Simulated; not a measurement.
# Structures of AlAs: which is lowest?

Plane-wave DFT with scalar-relativistic PAW potentials, cutoff 420 eV, Γ-centred meshes chosen by cell and gap, Gaussian smearing with energies taken to zero width. Every cell was relaxed (cell and atoms) in a run of its own, within the symmetry of its start. Functional: PBEsol.

Relaxed structures (starts from databases or built by putting these elements on another compound's sites):
A. P6_3mc, 4 atoms in the computed cell, a = 4.003 Å, c = 6.580 Å; sites (symmetry × multiplicity) Al 3m. × 2, As 3m. × 2; start: database
B. F-43m, 2 atoms in the computed cell, a = 5.676 Å; sites (symmetry × multiplicity) Al -43m × 4, As -43m × 4; start: database

**Question.** Rank them by energy. Could pressure change the order?

**Answer.**
```csv
structure,group,E − E(lowest) (meV/atom),V (Å³/atom),gap on mesh (eV)
B,F-43m,0.0,22.86,1.34
A,P6_3mc,3.6,22.83,1.66
```

B is lowest, 4 meV/atom under A. The two lowest differ in volume by under 3 %, too little for a first-order estimate of what pressure does to that pair (other pairs aren't weighed here); with rigid cells even 3 % in favour of the higher one would need about 1 GPa. Other structures may lie lower than all of these, and vibrations aren't counted.

Run times: of two timed runs behind this (PBEsol cell relaxation; inputs of 2 to 4 atoms), the shorter took 0.73 s of wall time and the longer 6.5 s, on 4 threads of AMD EPYC 7R43 (Zen 3) or AMD EPYC 9R45 (Zen 5). The hosts were shared with other jobs. The program was a development build.
